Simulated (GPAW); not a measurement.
Runs of GPAW 26.7.0 on Mo. Symmetry: Im-3m, No. 229, cubic system. The conventional cell has a = 3.168 Å, b = 3.168 Å, c = 3.168 Å, α = 90.00°, β = 90.00°, γ = 90.00°. Around Mo (site symmetry m-3m) lie 8 Mo at 2.74 Å. 

| task | level | potentials or basis | spin | cell | k mesh | optimizer | fmax | max steps | convergence | band path | gap on the mesh (eV) | pressure (GPa) | relaxed volume (Å³/atom) |
| --- | --- | --- | --- | --- | --- | --- | --- | --- | --- | --- | --- | --- | --- |
| relaxation of cell and atoms | RPBE | the program's PAW data sets (release 1.2.1) made for this functional, pw | off | relaxed | 12 × 12 × 12 | LBFGS | 0.01 eV/Å | 60 | density=1e-05 forces=0.0001 | - | none | 0.0 | (a) |
| band structure | r2SCAN | GPAW PAW data sets (gpaw-data 1.2.1), pw | SOC, no magnetisation | as given | 9 × 9 × 9 | - | - | - | - | GHNGPH,PN | - | -3.9 | - |
| relaxation of cell and atoms | PBEsol+D3(BJ) | PAW data sets generated in the run's folder for this functional, pw | off | relaxed | 12 × 12 × 12 | LBFGS | 0.02 eV/Å | 100 | density=1e-05 forces=0.0001 | - | none | -0.2 | 14.89 |
| band structure | PBEsol | PAW data sets generated in the run's folder for this functional, pw | SOC, no magnetisation | as given | 9 × 9 × 9 | - | - | - | - | GHNGPH,PN | - | (b) | - |
| relaxation of cell and atoms | BLYP+D4 | PAW data sets generated in the run's folder for this functional, pw | off | relaxed to -2 GPa | 12 × 12 × 12 | LBFGS | 0.02 eV/Å | 60 | density=1e-05 forces=0.0001 | - | none | -1.9 | - |
| relaxation of cell and atoms | BLYP+D3(BJ) | PAW data sets generated in the run's folder for this functional, pw | off | relaxed to 2 GPa | 12 × 12 × 12 | BFGS | 0.01 eV/Å | 60 | density=1e-05 forces=0.0001 | - | none | 1.9 | - |
| band structure | revPBE | the program's PAW data sets (release 1.2.1) made for this functional, pw | off | as given | 12 × 12 × 12 | - | - | - | - | GHNGPH,PN | - | 0.5 | - |
| band structure | r2SCAN | GPAW PAW data sets (gpaw-data 1.2.1), pw | off | as given | 12 × 12 × 12 | - | - | - | - | GHNGPH,PN | - | -3.6 | - |
| relaxation of cell and atoms | RPBE+D4 | the program's PAW data sets (release 1.2.1) made for this functional, pw | off | relaxed | 12 × 12 × 12 | FIRE | 0.02 eV/Å | 40 | density=1e-05 forces=0.0001 | - | none | -0.1 | 15.34 |
| relaxation of cell and atoms | PBEsol | PAW data sets generated in the run's folder for this functional, pw | off | relaxed to 20 GPa | 12 × 12 × 12 | LBFGS | 0.02 eV/Å | 60 | density=1e-05 forces=0.0001 | - | none | 20.0 | - |
| relaxation of cell and atoms | revPBE+D3(BJ) | the program's PAW data sets (release 1.2.1) made for this functional, pw | off | relaxed to 10 GPa | 12 × 12 × 12 | FIRE | 0.02 eV/Å | 40 | density=1e-05 forces=0.0001 | - | none | 9.9 | - |
| band structure | BLYP | PAW data sets generated in the run's folder for this functional, pw | off | as given | 12 × 12 × 12 | - | - | - | - | GHNGPH,PN | - | (c) | - |

Alike in all rows: cutoff (eV) 600; smearing fermi-dirac 0.05 eV.

Problem. Estimate the missing entries.

Solution. (a) 15.99; (b) -10.2; (c) 6.9.

Caveats: the real-space grid changes only in steps as the cell moves (some runs); pairwise dispersion overbinds metals, which lowers pressure and volume (some runs); spin-orbit coupling was added after a scalar SCF, so levels and gaps hold it while energy, forces, pressure and moments don't (some runs); this program's spin-orbit splittings come out too wide for heavy elements (some runs); the PAW data sets were made with another functional, which shifts forces and pressure a little (some runs).

A k mesh can miss the band edges, and rows without SOC leave out spin-orbit coupling on Mo.

A gap of «none» marks a metal or a gap under the smearing width.

Runs at the PBE level aren't shown here.

Run times: 12 timed runs behind this needed 12 to 94 s of wall time each (median 24 s), on one thread of Arm Neoverse V1 or Intel Xeon Platinum 8488C (Sapphire Rapids). For example: PBEsol band structure, 12 s; BLYP band structure, 14 s; BLYP+D4 cell relaxation, 22 s; BLYP+D3(BJ) cell relaxation, 27 s; r2SCAN band structure (2 runs), 26 to 28 s each; revPBE+D3(BJ) cell relaxation, 94 s. Each time covers all that its run computed. The hosts were shared with other jobs, which can slow a run.
